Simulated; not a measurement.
## MgCd: the relaxed cell by functional

The starting cell is an entry of the Crystallography Open Database (1952):

```
Mg Cd
1.0
     5.00510    0.00000    0.00000
     0.00000    3.22710    0.00000
     0.00000    0.00000    5.27700
Mg Cd
2 2
Direct
  0.25000 0.50000 0.68200
  0.75000 0.50000 0.31800
  0.25000 0.00000 0.17700
  0.75000 0.00000 0.82300
```

Atoms and cell were relaxed at zero pressure with plane-wave PAW DFT (one set of PAW datasets, made under PBE, for all functionals; 420 eV; 6×10×6 Γ-centred mesh, fermi-dirac occupations of width 0.100 eV; no spin polarisation, no spin-orbit coupling, no dispersion correction), keeping the symmetry (Pmma, No. 51).

Q: How do the functionals compare with each other and with the entry?

A: The relaxed conventional cells:

```csv
functional,a (Å),b (Å),c (Å),volume (Å³/atom),formation energy (eV/atom)
LDA,4.846,3.189,5.074,19.60,-0.137
PBEsol,4.941,3.227,5.157,20.56,-0.120
PBE,5.061,3.278,5.234,21.71,-0.106
the entry,5.005,3.227,5.277,21.31,–
```

LDA gives the smallest volume and PBE the largest, 10.7 % more, the usual order, since LDA overbinds and PBE's gradient terms loosen the lattice. Against the entry's volume: LDA -8.0 %, PBEsol -3.5 %, PBE +1.9 %. No verdict is drawn from this: the entry is old or was flagged in a check, so the entry may be off as well as the functionals. The formation energies span 0.03 eV an atom, lowest under LDA.

Caveats: each relaxation keeps the start's symmetry, so a distorted cell may lie lower; computed cells are at 0 K with fixed nuclei, while the entry holds thermal expansion, often some tenths of a per cent in volume and more in soft crystals; formation energies are at zero smearing against the elements' usual phases under the same functional, gases as free molecules, uncorrected.

Timing: 4 timed runs behind this (inputs of 4 atoms) took 9.8 to 14 s of wall time each, on 2 threads of AMD EPYC 9R45 (Zen 5). Launch command: `dft run input.yaml --threads 2 --pin off --max-ram 5632MiB --backend cpu --events-out ev --progress --plain --runs-dir out`. The hosts were shared with other jobs. The program was a development build.
